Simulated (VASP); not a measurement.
# Mg2Ge (Fm-3m) in VASP: settings compared

One crystal, Mg2Ge, is run at these levels: PBE, LDA; tasks: band structure, G0W0 quasiparticle levels.

Everything below comes from runs of VASP 6.6.1. Logs are shortened: lines on timing, memory, paths and dates and some standing lists are left out, and cuts for length are marked.

## (1) The crystal as given

The structure is cubic, space group Fm-3m (No. 225). The conventional cell has a = 6.378 Å, b = 6.378 Å, c = 6.378 Å, α = 90.00°, β = 90.00°, γ = 90.00°. Around Ge (site symmetry m-3m) lie 8 Mg at 2.76 Å. Mg (site symmetry -43m) is surrounded by 4 Ge at 2.76 Å.

## (2) Band structure, PBE, spin-orbit coupling, no magnetisation

The input, INCAR:

```
PREC = Accurate ; ENCUT = 520
EDIFF = 1E-7 ; ISMEAR = 0
SIGMA = 0.02 ; LREAL = F
LASPH = T ; NELM = 100
ALGO = Fast ; ISIF = 2
LWAVE = F ; LCHARG = F
MAGMOM = 0 0 0 0 0 0 0 0 0 ; LORBIT = 11
LSORBIT = T ; GGA_COMPAT = F
GGA = PE ; KPAR = 2
```

The input, KPOINTS:

```
Automatic mesh
0
Gamma
  6 6 6
```

The input, POSCAR:

```
Mg2Ge
1.0
    0.0000000000      3.1890000000      3.1890000000
    3.1890000000      0.0000000000      3.1890000000
    3.1890000000      3.1890000000      0.0000000000
Ge Mg
1 2
Direct
    0.0000000000      0.0000000000      0.0000000000
    0.7500000000      0.7500000000      0.7500000000
    0.2500000000      0.2500000000      0.2500000000
```

The input, KPOINTS_OPT:

```
path GXWKGLUWLK,UX
15
line-mode
reciprocal
 0.0000000000  0.0000000000  0.0000000000  G
 0.5000000000  0.0000000000  0.5000000000  X

 0.5000000000  0.0000000000  0.5000000000  X
 0.5000000000  0.2500000000  0.7500000000  W

 0.5000000000  0.2500000000  0.7500000000  W
 0.3750000000  0.3750000000  0.7500000000  K

 0.3750000000  0.3750000000  0.7500000000  K
 0.0000000000  0.0000000000  0.0000000000  G

 0.0000000000  0.0000000000  0.0000000000  G
 0.5000000000  0.5000000000  0.5000000000  L

 0.5000000000  0.5000000000  0.5000000000  L
 0.6250000000  0.2500000000  0.6250000000  U

 0.6250000000  0.2500000000  0.6250000000  U
 0.5000000000  0.2500000000  0.7500000000  W

 0.5000000000  0.2500000000  0.7500000000  W
 0.5000000000  0.5000000000  0.5000000000  L

 0.5000000000  0.5000000000  0.5000000000  L
 0.3750000000  0.3750000000  0.7500000000  K

 0.6250000000  0.2500000000  0.6250000000  U
 0.5000000000  0.0000000000  0.5000000000  X
```

Potentials or basis: VASP PAW PBE potentials, release 64 (Ge_d, Mg).

Started as:

```console
$ cat potpaw_PBE.64/Ge_d/POTCAR potpaw_PBE.64/Mg/POTCAR > POTCAR
$ mpirun -np 2 vasp_ncl > vasp.out
```

OUTCAR:

```text
PREC = Accurate
   ENCUT = 520
   EDIFF = 1E-7
   ISMEAR = 0
   LREAL = F
   LASPH = T
   NELM = 100
   ISIF = 2
   LORBIT = 11
   LSORBIT = T
   GGA = PE

 ion  position               nearest neighbor table
   1  0.000  0.000  0.000-   2 2.76   2 2.76   2 2.76   2 2.76   3 2.76   3 2.76   3 2.76   3 2.76

   2  0.750  0.750  0.750-   1 2.76   1 2.76   1 2.76   1 2.76   3 3.19   3 3.19   3 3.19   3 3.19
                             3 3.19   3 3.19
   3  0.250  0.250  0.250-   1 2.76   1 2.76   1 2.76   1 2.76   2 3.19   2 3.19   2 3.19   2 3.19
                             2 3.19   2 3.19

  LATTYP: Found a face centered cubic cell.
 ALAT       =     6.3780000000

  Lattice vectors:

 A1 = (   0.0000000000,   3.1890000000,   3.1890000000)
 A2 = (   3.1890000000,   0.0000000000,   3.1890000000)
 A3 = (   3.1890000000,   3.1890000000,   0.0000000000)

Analysis of symmetry for initial positions (statically):
=====================================================================
 Subroutine PRICEL returns:
 Original cell was already a primitive cell.

 Routine SETGRP: Setting up the symmetry group for a
 face centered cubic supercell.

 Subroutine GETGRP returns: Found 48 space group operations
 (whereof 48 operations were pure point group operations)
 out of a pool of 48 trial point group operations.

The static configuration has the point symmetry O_h .

Analysis of symmetry for dynamics (positions and initial velocities):
=====================================================================
 Subroutine PRICEL returns:
 Original cell was already a primitive cell.

 Routine SETGRP: Setting up the symmetry group for a
 face centered cubic supercell.

 Subroutine GETGRP returns: Found 48 space group operations
 (whereof 48 operations were pure point group operations)
 out of a pool of 48 trial point group operations.

The dynamic configuration has the point symmetry O_h .

Analysis of structural, dynamic, and magnetic symmetry:
=====================================================================
 Subroutine PRICEL returns:
 Original cell was already a primitive cell.

 Routine SETGRP: Setting up the symmetry group for a
 face centered cubic supercell.

 Subroutine GETGRP returns: Found 48 space group operations
 (whereof 48 operations were pure point group operations)
 out of a pool of 48 trial point group operations.

The overall configuration has the point symmetry O_h .

 Subroutine INISYM returns: Found 48 space group operations
 (whereof 48 operations are pure point group operations),
 and found     1 'primitive' translations

----------------------------------------------------------------------------------------

                                     Primitive cell

  volume of cell :      64.8625

  direct lattice vectors                    reciprocal lattice vectors
     0.000000000  3.189000000  3.189000000    -0.156788962  0.156788962  0.156788962
     3.189000000  0.000000000  3.189000000     0.156788962 -0.156788962  0.156788962
     3.189000000  3.189000000  0.000000000     0.156788962  0.156788962 -0.156788962

  length of vectors
     4.509927050  4.509927050  4.509927050     0.271566448  0.271566448  0.271566448

  position of ions in fractional coordinates (direct lattice)
     0.000000000  0.000000000  0.000000000
     0.750000000  0.750000000  0.750000000
     0.250000000  0.250000000  0.250000000

  ion indices of the primitive-cell ions
   primitive index   ion index
                 1           1
                 2           2
                 3           3

----------------------------------------------------------------------------------------

 KPOINTS: Automatic mesh

[... 72 lines left out ...]
   EFERMI =   0.00;   METHOD = LEGACY
   ISMEAR =     0;   SIGMA  =   0.02  broadening in eV -4-tet -1-fermi 0-gaus
   EFERMI_NEDOS =   21; number of points for ismear=-14 and -15
   IALGO  =     68    algorithm
   IMIX   =      4    mixing-type and parameters
     AMIX     =   0.40;   BMIX     =  1.00
     AMIX_MAG =   1.60;   BMIX_MAG =  1.00
  volume/ion in A,a.u.               =      21.62       145.90
  Fermi-wavevector in a.u.,A,eV,Ry     =   1.067828  2.017902 15.514122  1.140256
  Thomas-Fermi vector in A             =   2.203456
   LORBIT       =     11    0 simple, 1 ext, 2 COOP (PROOUT), +10 PAW based schemes
   GGA     = PE    functional components
   LHFCALC =     F    Hartree Fock is set to
   AEXX    =    0.0000 exact exchange contribution
   IVDW    =     0    specifies the selected vdW correction
   LEPSILON=     F    determine dielectric tensor
   LRPA    =     F    only Hartree local field effects (RPA)
 RMM-DIIS sequential band-by-band and
 Gauss-broadening in eV      SIGMA  =   0.02
  energy-cutoff  :      520.00
  volume of cell :       64.86
 maximum number of plane-waves:      3614
 NGX is ok and might be reduce to    36
   NGX = 17   NGY = 17   NGZ = 17

 number of electron      18.0000009 magnetization      -0.0000000      0.0000000      0.0000000

 number of electron      18.0000009 magnetization      -0.0000000     -0.0000000     -0.0000000

 number of electron      18.0000009 magnetization       0.0000000      0.0000000      0.0000000

 Free energy of the ion-electron system (eV)
  ---------------------------------------------------
  ext. energy  EPLUGINS =         0.00000000
  ---------------------------------------------------
  free energy    TOTEN  =        -8.34254494 eV

  energy without entropy =       -8.34253559  energy(sigma->0) =       -8.34254027

 E-fermi :   3.6509     XC(G=0):  -9.0894

 val. band max:        3.6154955217   @ k =   0.0000   0.0000   0.0000
 cond. band min:       3.6882308220   @ k =   0.5000   0.5000   0.0000
 fundamental gap:      0.0727353003
 Fermi energy:         3.6508703825

 k-point     1 :       0.0000    0.0000    0.0000
  band No.  band energies     occupation
      1     -20.4693      1.00000
      2     -20.4693      1.00000
      3     -20.4693      1.00000
      4     -20.4693      1.00000
      5     -19.8941      1.00000
      6     -19.8941      1.00000
[... 453 lines left out ...]
     25       9.0051      0.00000
     26       9.0051      0.00000

------------------------ aborting loop because EDIFF is reached ----------------------------------------

  FORCE on cell =-STRESS in cart. coord.  units (eV):
  Direction    XX          YY          ZZ          XY          YZ          ZX
  --------------------------------------------------------------------------------------
  -------------------------------------------------------------------------------------
  Total        0.3396207      0.3396207      0.3396207      0.0000000      0.0000000      0.0000000
  in kB        8.3890200      8.3890200      8.3890200      0.0000000      0.0000000      0.0000000
  external PRESSURE =       8.3890200 kB  Pullay stress =       0.0000000 kB

 VOLUME and BASIS-vectors are now :
 -----------------------------------------------------------------------------
  energy-cutoff  :      520.00
  volume of cell :       64.86
      direct lattice vectors                 reciprocal lattice vectors
     0.000000000  3.189000000  3.189000000    -0.156788962  0.156788962  0.156788962
     3.189000000  0.000000000  3.189000000     0.156788962 -0.156788962  0.156788962
     3.189000000  3.189000000  0.000000000     0.156788962  0.156788962 -0.156788962

 POSITION                                       TOTAL-FORCE (eV/Angst)
 -----------------------------------------------------------------------------------
      0.00000      0.00000      0.00000        -0.000000      0.000000      0.000000
      4.78350      4.78350      4.78350         0.000000      0.000000      0.000000
      1.59450      1.59450      1.59450        -0.000000     -0.000000     -0.000000
 -----------------------------------------------------------------------------------
    total drift:                               -0.000000     -0.000000     -0.000000

  FREE ENERGIE OF THE ION-ELECTRON SYSTEM (eV)
  ---------------------------------------------------
  free  energy   TOTEN  =        -8.3425449445 eV

  energy  without entropy=       -8.3425355875  energy(sigma->0) =       -8.34254027

 Spin-Orbit-Coupling matrix elements

 Ion:    1  E_soc:     -0.0183928
 l=   1
     0.0000000    -0.0020913    -0.0020913
    -0.0020913     0.0000000    -0.0020913
    -0.0020913    -0.0020913     0.0000000
 l=   2
     0.0000000    -0.0001957     0.0000000    -0.0001957    -0.0007785
    -0.0001957     0.0000000    -0.0005838    -0.0001957    -0.0001946
     0.0000000    -0.0005838     0.0000000    -0.0005838     0.0000000
    -0.0001957    -0.0001957    -0.0005838     0.0000000    -0.0001946
    -0.0007785    -0.0001946     0.0000000    -0.0001946     0.0000000
 l=   3
     0.0000000     0.0000000     0.0000000     0.0000000     0.0000000     0.0000000     0.0000000
     0.0000000     0.0000000     0.0000000     0.0000000     0.0000000     0.0000000     0.0000000
     0.0000000     0.0000000     0.0000000     0.0000000     0.0000000     0.0000000     0.0000000
     0.0000000     0.0000000     0.0000000     0.0000000     0.0000000     0.0000000     0.0000000
[... 29 lines left out ...]
 l=   2
     0.0000000    -0.0000000     0.0000000    -0.0000000     0.0000000
    -0.0000000     0.0000000     0.0000000    -0.0000000     0.0000000
     0.0000000     0.0000000     0.0000000     0.0000000     0.0000000
    -0.0000000    -0.0000000     0.0000000     0.0000000     0.0000000
     0.0000000     0.0000000     0.0000000     0.0000000     0.0000000
 l=   3
     0.0000000     0.0000000     0.0000000     0.0000000     0.0000000     0.0000000     0.0000000
     0.0000000     0.0000000     0.0000000     0.0000000     0.0000000     0.0000000     0.0000000
     0.0000000     0.0000000     0.0000000     0.0000000     0.0000000     0.0000000     0.0000000
     0.0000000     0.0000000     0.0000000     0.0000000     0.0000000     0.0000000     0.0000000
     0.0000000     0.0000000     0.0000000     0.0000000     0.0000000     0.0000000     0.0000000
     0.0000000     0.0000000     0.0000000     0.0000000     0.0000000     0.0000000     0.0000000
     0.0000000     0.0000000     0.0000000     0.0000000     0.0000000     0.0000000     0.0000000

 total charge

# of ion       s       p       d       tot
------------------------------------------
    1        1.112   1.379   9.961  12.452
    2        0.181   0.139   0.024   0.343
    3        0.181   0.139   0.024   0.343
--------------------------------------------------
tot          1.473   1.656  10.009  13.138

 magnetization (x)

# of ion       s       p       d       tot
------------------------------------------
    1        0.000   0.000   0.000   0.000
    2       -0.000  -0.000   0.000  -0.000
    3        0.000  -0.000   0.000   0.000
--------------------------------------------------
tot         -0.000  -0.000   0.000  -0.000

 magnetization (y)

# of ion       s       p       d       tot
------------------------------------------
    1       -0.000   0.000   0.000  -0.000
    2       -0.000   0.000   0.000  -0.000
    3        0.000   0.000   0.000   0.000
--------------------------------------------------
tot         -0.000   0.000   0.000  -0.000

 magnetization (z)

# of ion       s       p       d       tot
------------------------------------------
    1       -0.000   0.000   0.000  -0.000
    2        0.000   0.000   0.000   0.000
    3        0.000   0.000   0.000   0.000
--------------------------------------------------
tot          0.000   0.000   0.000   0.000
```

Run time: 4.7 min. Hardware: 2 MPI ranks of AMD EPYC 7R13 (Zen 3), shared host; peak memory 0.37 GiB.

What came out:

```
Free energy                                           : -8.3425 eV
Pressure                                              : 0.8 GPa
Valence electrons inside the program's atomic spheres : Ge 12.45; Mg 0.34
```

## (3) Band structure, LDA, spin-orbit coupling, no magnetisation

Edit INCAR of step 2 so:

```diff
@@ -8,2 +8,2 @@
 LSORBIT = T ; GGA_COMPAT = F
-GGA = PE ; KPAR = 2
+GGA = CA ; KPAR = 2
```

KPOINTS is that of step 2.

POSCAR is that of step 2.

KPOINTS_OPT is that of step 2.

Potentials or basis: VASP PAW LDA potentials, release 64 (Ge_d, Mg).

Started as:

```console
$ cat potpaw_LDA.64/Ge_d/POTCAR potpaw_LDA.64/Mg/POTCAR > POTCAR
$ mpirun -np 2 vasp_ncl > vasp.out
```

OUTCAR:

```text
PREC = Accurate
   ENCUT = 520
   EDIFF = 1E-7
   ISMEAR = 0
   LREAL = F
   LASPH = T
   NELM = 100
   ISIF = 2
   LORBIT = 11
   LSORBIT = T
   GGA = CA

 ion  position               nearest neighbor table
   1  0.000  0.000  0.000-   2 2.76   2 2.76   2 2.76   2 2.76   3 2.76   3 2.76   3 2.76   3 2.76

   2  0.750  0.750  0.750-   1 2.76   1 2.76   1 2.76   1 2.76   3 3.19   3 3.19   3 3.19   3 3.19
                             3 3.19   3 3.19
   3  0.250  0.250  0.250-   1 2.76   1 2.76   1 2.76   1 2.76   2 3.19   2 3.19   2 3.19   2 3.19
                             2 3.19   2 3.19

  LATTYP: Found a face centered cubic cell.
 ALAT       =     6.3780000000

  Lattice vectors:

 A1 = (   0.0000000000,   3.1890000000,   3.1890000000)
 A2 = (   3.1890000000,   0.0000000000,   3.1890000000)
 A3 = (   3.1890000000,   3.1890000000,   0.0000000000)

Analysis of symmetry for initial positions (statically):
=====================================================================
 Subroutine PRICEL returns:
 Original cell was already a primitive cell.

 Routine SETGRP: Setting up the symmetry group for a
 face centered cubic supercell.

 Subroutine GETGRP returns: Found 48 space group operations
 (whereof 48 operations were pure point group operations)
 out of a pool of 48 trial point group operations.

The static configuration has the point symmetry O_h .

Analysis of symmetry for dynamics (positions and initial velocities):
=====================================================================
 Subroutine PRICEL returns:
 Original cell was already a primitive cell.

 Routine SETGRP: Setting up the symmetry group for a
 face centered cubic supercell.

 Subroutine GETGRP returns: Found 48 space group operations
 (whereof 48 operations were pure point group operations)
[... 651 lines left out ...]
     3.189000000  3.189000000  0.000000000     0.156788962  0.156788962 -0.156788962

 POSITION                                       TOTAL-FORCE (eV/Angst)
 -----------------------------------------------------------------------------------
      0.00000      0.00000      0.00000        -0.000000     -0.000000      0.000000
      4.78350      4.78350      4.78350        -0.000000     -0.000000     -0.000000
      1.59450      1.59450      1.59450         0.000000      0.000000      0.000000
 -----------------------------------------------------------------------------------
    total drift:                               -0.000000     -0.000000     -0.000000

  FREE ENERGIE OF THE ION-ELECTRON SYSTEM (eV)
  ---------------------------------------------------
  free  energy   TOTEN  =        -9.8506356067 eV

  energy  without entropy=       -9.8506141710  energy(sigma->0) =       -9.85062489

 Spin-Orbit-Coupling matrix elements

 Ion:    1  E_soc:     -0.0192769
 l=   1
     0.0000000    -0.0022279    -0.0022279
    -0.0022279     0.0000000    -0.0022279
    -0.0022279    -0.0022279     0.0000000
 l=   2
     0.0000000    -0.0001979     0.0000000    -0.0001979    -0.0007870
    -0.0001979     0.0000000    -0.0005903    -0.0001979    -0.0001968
     0.0000000    -0.0005903     0.0000000    -0.0005903     0.0000000
    -0.0001979    -0.0001979    -0.0005903     0.0000000    -0.0001968
    -0.0007870    -0.0001968     0.0000000    -0.0001968     0.0000000
 l=   3
     0.0000000     0.0000000     0.0000000     0.0000000     0.0000000     0.0000000     0.0000000
     0.0000000     0.0000000     0.0000000     0.0000000     0.0000000     0.0000000     0.0000000
     0.0000000     0.0000000     0.0000000     0.0000000     0.0000000     0.0000000     0.0000000
     0.0000000     0.0000000     0.0000000     0.0000000     0.0000000     0.0000000     0.0000000
[... 29 lines left out ...]
 l=   2
     0.0000000    -0.0000000     0.0000000    -0.0000000     0.0000000
    -0.0000000     0.0000000     0.0000000    -0.0000000     0.0000000
     0.0000000     0.0000000     0.0000000     0.0000000     0.0000000
    -0.0000000    -0.0000000     0.0000000     0.0000000     0.0000000
     0.0000000     0.0000000     0.0000000     0.0000000     0.0000000
 l=   3
     0.0000000     0.0000000     0.0000000     0.0000000     0.0000000     0.0000000     0.0000000
     0.0000000     0.0000000     0.0000000     0.0000000     0.0000000     0.0000000     0.0000000
     0.0000000     0.0000000     0.0000000     0.0000000     0.0000000     0.0000000     0.0000000
     0.0000000     0.0000000     0.0000000     0.0000000     0.0000000     0.0000000     0.0000000
     0.0000000     0.0000000     0.0000000     0.0000000     0.0000000     0.0000000     0.0000000
     0.0000000     0.0000000     0.0000000     0.0000000     0.0000000     0.0000000     0.0000000
     0.0000000     0.0000000     0.0000000     0.0000000     0.0000000     0.0000000     0.0000000

 total charge

# of ion       s       p       d       tot
------------------------------------------
    1        1.125   1.386   9.962  12.472
    2        0.187   0.143   0.024   0.354
    3        0.187   0.143   0.024   0.354
--------------------------------------------------
tot          1.499   1.672  10.009  13.181

 magnetization (x)

# of ion       s       p       d       tot
------------------------------------------
    1        0.000   0.000  -0.000   0.000
    2       -0.000  -0.000   0.000  -0.000
    3        0.000  -0.000   0.000   0.000
--------------------------------------------------
tot         -0.000  -0.000   0.000  -0.000

 magnetization (y)

# of ion       s       p       d       tot
------------------------------------------
    1        0.000   0.000  -0.000   0.000
    2        0.000   0.000   0.000   0.000
    3        0.000   0.000   0.000   0.000
--------------------------------------------------
tot          0.000   0.000  -0.000   0.000

 magnetization (z)

# of ion       s       p       d       tot
------------------------------------------
    1       -0.000   0.000  -0.000  -0.000
    2        0.000  -0.000   0.000  -0.000
    3        0.000  -0.000   0.000  -0.000
--------------------------------------------------
tot         -0.000  -0.000   0.000  -0.000
```

stdout:

```text
POSCAR found type information on POSCAR GeMg
 POSCAR found :  2 types and       3 ions
 scaLAPACK will be used
 LDA part: xc-table for (Slater(with rela. corr.)+CA(PZ))
 , standard interpolation
 POSCAR, INCAR and KPOINTS ok, starting setup
 FFT: planning ... GRIDC
 FFT: planning ... GRID_SOFT
 FFT: planning ... GRID
 WAVECAR not read
 entering main loop
WARNING in EDDRMM: call to ZHEGV failed, returncode =   6  3     24
 Start KPOINTS_OPT (optional k-point list driver)
k-point batch [1-16\150]
k-point batch [17-32\150]
k-point batch [33-48\150]
k-point batch [49-64\150]
k-point batch [65-80\150]
k-point batch [81-96\150]
k-point batch [97-112\150]
k-point batch [113-128\150]
k-point batch [129-144\150]
k-point batch [145-150\150]
```

Run time: 4.1 min. Hardware: 2 MPI ranks of AMD EPYC 7R13 (Zen 3), shared host; peak memory 0.33 GiB.

What came out:

| Item | Value |
| --- | --- |
| Free energy | -9.8506 eV |
| Pressure | -2.7 GPa |
| Valence electrons inside the program's atomic spheres | Ge 12.47; Mg 0.35 |

(Part 1 of 2 ends here.)
